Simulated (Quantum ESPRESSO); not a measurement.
A run of Quantum ESPRESSO 7.5 is set up as follows.

pw.in

```
&CONTROL
  calculation = 'scf'
  prefix = 'pwscf'
  outdir = './tmp'
  pseudo_dir = './pseudo'
  tprnfor = .true.
  disk_io = 'nowf'
/
&SYSTEM
  ibrav = 0
  nat = 2
  ntyp = 1
  ecutwfc = 70
  nbnd = 20
  input_dft = 'pbe0'
  occupations = 'smearing'
  smearing = 'fd'
  degauss = 0.00367493
  nqx1 = 4
  nqx2 = 4
  nqx3 = 4
  ecutfock = 140
/
&ELECTRONS
  conv_thr = 1d-07
  electron_maxstep = 120
  mixing_beta = 0.5
  adaptive_thr = .true.
/
ATOMIC_SPECIES
Sn   118.7100 Sn_ONCV_PBE-1.2.upf
CELL_PARAMETERS angstrom
  -2.9401404553    2.9401404553    1.5993019889
   2.9401404553   -2.9401404553    1.5993019889
   2.9401404553    2.9401404553   -1.5993019889
ATOMIC_POSITIONS angstrom
Sn     0.0000000000    0.0000000000    0.0000000000
Sn     0.0000000000    2.9401404553    0.7996509944
K_POINTS automatic
4 4 4 0 0 0
```

Potentials or basis: SG15 PBE 1.2.

Run with:

```console
$ OMP_NUM_THREADS=1 mpirun -n 2 pw.x -nk 2 -in pw.in > pw.out
```

**Question.** What does it give for the band gap on the k mesh?

**Answer.** None (metal or under the smearing width).

Caveat: the k mesh is coarse (spacing up to 0.56 Å⁻¹), so the values aren't converged, least of all with exact exchange.

Run time: the PBE0 single point behind this (2 atoms in its input) needed 14 min on 2 MPI ranks of Arm Neoverse N1. The host was shared, so the time is rough.
